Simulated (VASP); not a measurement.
Al2O3, 5 atoms in the cell. It takes space group R3m (No. 160, trigonal). Conventional cell: a = 3.002 Å, b = 3.002 Å, c = 17.300 Å, α = 90.00°, β = 90.00°, γ = 120.00°. Al (site symmetry 3m) has 5 O at 1.73 to 1.96 Å as nearest neighbours. Around Al (site symmetry 3m) lie 6 O at 1.96 to 1.98 Å. O (site symmetry 3m) has 4 Al at 1.96 Å as nearest neighbours. O (site symmetry 3m) is surrounded by 4 Al at 1.92 to 1.98 Å. Around O (site symmetry 3m) lie 3 Al at 1.73 Å. Measurements of this composition are mostly on another form, of space group No. 167.

| Item | Value |
| --- | --- |
| Program | VASP 6.6.1 |
| Task | band structure |
| Functional | TB-mBJ |
| Potentials or basis | VASP PAW PBE potentials, release 64 (Al, O) |
| Cutoff | 520 eV |
| k mesh | 10 × 10 × 10 |
| Occupations | gaussian, width 0.02 eV |
| Spin | no spin polarisation |
| Ladder | gaps |
| Further INCAR settings | ALGO = Normal; EDIFF = 1e-06 |

Potentials or basis: VASP PAW PBE potentials, release 64 (Al, O).

The run is started by

```sh
$ cat potpaw_PBE.64/Al/POTCAR potpaw_PBE.64/O/POTCAR > POTCAR
$ cp INCAR.step1 INCAR
$ mpirun -np 2 vasp_std > vasp.out
$ cp INCAR.step2 INCAR
$ mpirun -np 2 vasp_std > vasp.out
```

Hardware: 2 MPI ranks on Intel(R) Xeon(R) Platinum 8488C (Sapphire Rapids), on a shared host.

Task: How long does it take, and how much memory?

Result: It took 21 min on 2 MPI ranks on Intel(R) Xeon(R) Platinum 8488C (Sapphire Rapids) (shared host), peak memory 0.4 GiB a rank. Counts: scf iterations 71, k points 116.
